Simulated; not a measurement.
**NaLuO2: the cell at several levels of theory**

The task here is to estimate one member of a computed series from the others.

The runs shown are made with an electronic-structure code. PAW datasets, plane waves, zero pressure. (Simulation; spin polarisation is off.)

## The system as given

Space group R-3m (No. 166), trigonal; conventional cell a = 3.294 Å, c = 16.352 Å, 12.80 Å³ an atom. Around Na lie 6 O at 2.48 Å; around Lu lie 6 O at 2.22 Å; around O lie 3 Lu at 2.22 Å and 3 Na at 2.48 Å.

Structure file:

```
CELL_PARAMETERS angstrom
1.64701 0.95090 5.45060
-1.64701 0.95090 5.45060
0.00000 -1.90181 5.45060
ATOMIC_POSITIONS crystal
Na 0.00000 0.00000 0.00000
Lu 0.50000 0.50000 0.50000
O 0.23628 0.23628 0.23628
O 0.76372 0.76372 0.76372
```

The first run:

File input.yaml:

```yaml
crystal:
  lattice:
    - [1.6470137622, 0.950903839, 5.45060314]
    - [-1.6470137622, 0.950903839, 5.45060314]
    - [0.0, -1.901807678, 5.45060314]
  atoms:
    - { symbol: Na, position: [0.0, 0.0, 0.0] }
    - { symbol: Lu, position: [0.5, 0.5, 0.5] }
    - { symbol: O, position: [0.23627967, 0.23627967, 0.23627967] }
    - { symbol: O, position: [0.76372033, 0.76372033, 0.76372033] }
kpoints:
  mp_grid: { grid: [8, 8, 8] }
hamiltonian:
  xc: pbe
scf:
  occupations: { method: fermi_dirac, width: 0.02 }
relax:
  f_tol: 0.005
  cell: {}
```

Run with:

```console
$ dft run input.yaml --threads 2 --pin off --max-ram 2211MiB --backend cpu --events-out ev --progress --plain --runs-dir out
```

Among the steps run: PBE: cell and atoms; Relaxing with r2SCAN; PBEsol: cell and atoms; LDA: cell and atoms; HSE06: cell and atoms.

One table of the session follows, with a row left open; its other results are not shown here.

| level | a (Å) | c (Å) | volume (Å³/atom) |
| --- | --- | --- | --- |
| PBE | 3.347 | 16.709 | 13.512 |
| r2SCAN | 3.317 | 16.439 | 13.054 |
| PBEsol | 3.306 | 16.476 | 12.996 |
| LDA | 3.268 | 16.126 | 12.432 |
| HSE06 | ? | ? | ? |

**Question.** Estimate the row for HSE06.

**Answer.** a (Å): 3.330; c (Å): 16.525; volume (Å³/atom): 13.223. In the column «a (Å)» it lies between r2SCAN (3.317) and PBE (3.347).

LDA gives the smallest cell and PBE the largest; they differ by 8.7 % in volume, a mean of 2.8 % in length. The meshes differ: PBE 8×8×8, r2SCAN 8×8×8, PBEsol 8×8×8, LDA 8×8×8, HSE06 6×6×6.

Wall times with 4 atoms in the input: LDA relaxation, 23 s; PBEsol relaxation, 23 s; PBE relaxation, 26 s; r2SCAN relaxation, 34 s; HSE06 relaxation, 7.5 min. They ran on 2 threads of Arm Neoverse V1. The times give a sense of scale, and aren't a controlled comparison. The hosts were shared with other jobs. The program was a development build.
